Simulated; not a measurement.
MgTe: band structure with HSE03

The system is MgTe.

```xyz
4
Lattice="4.5200 0.0000 0.0000 -2.2600 3.9144 0.0000 0.0000 0.0000 7.3300" Properties=species:S:1:pos:R:3 pbc="T T T"
Te    2.2600    1.3048    6.4870
Te    0.0000    2.6096    2.8220
Mg    2.2600    1.3048    3.6650
Mg    0.0000    2.6096    0.0000
```

```yaml
Program: an electronic-structure code
Task: band structure
Functional: HSE03
Potentials_or_basis: built-in PAW
Cutoff: "420 eV (not typed: the program's choice for these potentials)"
k_mesh: 4 × 4 × 2
Occupations: fermi-dirac, width 0.05 eV
Spin: no spin polarisation
Path: "[[\"G\", \"M\", \"K\", \"G\", \"A\", \"L\", \"H\", \"A\"], [\"L\", \"M\"], [\"K\", \"H\"]]"
Points_for_each_segment_of_the_path: 4
```

```json
{
  "Pressure": "1.8 GPa",
  "Largest force": "0.235 eV/Å",
  "Band gap on the k mesh": "3.25 eV, direct",
  "Band gap along the path": "3.25 eV, direct"
}
```

Forces on the atoms (eV/Å):
```
Te   0.000  0.000 -0.235
Te   0.000  0.000 -0.235
Mg   0.000  0.000  0.235
Mg   0.000  0.000  0.235
```

Stress tensor (GPa, compression positive):
```
2.31 0.00 0.00
0.00 2.31 0.00
0.00 0.00 0.80
```

Levels at the corners of the path, in eV from the valence-band top:
```csv
point,band 22,band 23,band 24,band 25,band 26,band 27,band 28,band 29,band 30,band 31
Γ,-0.71,-0.71,-0.16,-0.16,0.00,3.25,3.56,5.89,5.89,6.34
M,-3.02,-2.22,-1.52,-1.13,-0.65,3.60,4.46,4.89,6.18,7.47
K,-2.94,-2.76,-1.68,-1.61,-1.61,4.01,6.59,6.59,6.71,6.99
Γ,-0.71,-0.71,-0.16,-0.16,0.00,3.25,3.56,5.89,5.89,6.34
A,-2.20,-0.45,-0.45,-0.45,-0.45,4.13,4.13,6.15,6.15,6.15
L,-3.63,-1.14,-1.14,-1.03,-1.03,3.77,3.77,4.78,4.78,7.89
H,-3.38,-2.30,-2.30,-0.74,-0.74,4.50,4.50,5.73,5.73,7.43
A,-2.20,-0.45,-0.45,-0.45,-0.45,4.13,4.13,6.15,6.15,6.15
L,-3.63,-1.14,-1.14,-1.03,-1.03,3.77,3.77,4.78,4.78,7.89
M,-3.02,-2.22,-1.52,-1.13,-0.65,3.60,4.46,4.89,6.18,7.47
K,-2.94,-2.76,-1.68,-1.61,-1.61,4.01,6.59,6.59,6.71,6.99
H,-3.38,-2.30,-2.30,-0.74,-0.74,4.50,4.50,5.73,5.73,7.43
```

It took 4.1 min on 2 threads of Arm Neoverse V1 (shared host), peak memory 1.2 GiB.

Caveat: the k mesh is coarse (spacing up to 0.43 Å⁻¹), so the values aren't converged, least of all with exact exchange; spin-orbit coupling is left out, which moves the levels of the heavy elements; the PAW data sets come from PBE, with cores solved anew for the run's functional, which leaves a small shift of forces and pressure; the thresholds are loose for stress.
